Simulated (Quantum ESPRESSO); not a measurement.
**Sr3SnO under changes of volume**

One of the cells (26.844 Å³/atom); the others are scaled copies at fixed shape and fractional positions:

```
Sn Sr O
1.0
     5.12000    0.00000    0.00000
     0.00000    5.12000    0.00000
     0.00000    0.00000    5.12000
Sn Sr O
1 3 1
Direct
  0.00000 0.00000 0.00000
  0.50000 0.50000 0.00000
  0.50000 0.00000 0.50000
  0.00000 0.50000 0.50000
  0.50000 0.50000 0.50000
```

| Property | Result |
| --- | --- |
| Program | Quantum ESPRESSO 7.5 |
| Functional | RPBE |
| Dispersion | D3 |
| Potentials or basis | PseudoDojo 0.4.1 SR PBE standard |
| Cutoff | 1143 eV |
| Density cutoff | 4572 eV |
| k mesh | 5 × 5 × 5 |
| Occupations | fermi-dirac, width 0.05 eV |
| Spin | no spin polarisation |

```csv
volume (Å³/atom),energy over the lowest point (meV/atom),pressure (GPa)
25.233,?,?
25.770,26.52,4.0
26.307,14.95,2.9
26.844,6.90,1.9
27.380,2.02,1.0
27.917,0.00,0.2
28.454,0.54,-0.5
```

Q: What does the run at 25.233 Å³/atom give?

A: Energy over the lowest point 41.99 meV/atom; pressure 5.2 GPa.

Worked out: A Birch-Murnaghan fit of order 3 (a polynomial in V^(-2/3)) to the other rows has its minimum at 28.07 Å³/atom with B0 = V·E''(V) = 39 GPa and B' = 4.4. It gives 42.01 meV/atom at 25.233 Å³/atom, against the run's 41.99, and -dE/dV = 5.2 GPa, against 5.2.

Energies are extrapolated to zero smearing.

Caveats: the potentials were made for another functional, which shifts forces and pressure; pairwise dispersion overbinds metals, which lowers pressure and volume.

Cost: 7 timed runs behind this (RPBE+D3 single point; inputs of 5 atoms) needed 52 to 58 s of wall time each (median 52 s), on one thread of Arm Neoverse V2. Launch command: `OMP_NUM_THREADS=1 pw.x -in pw.in > pw.out`. The hosts were shared with other jobs.
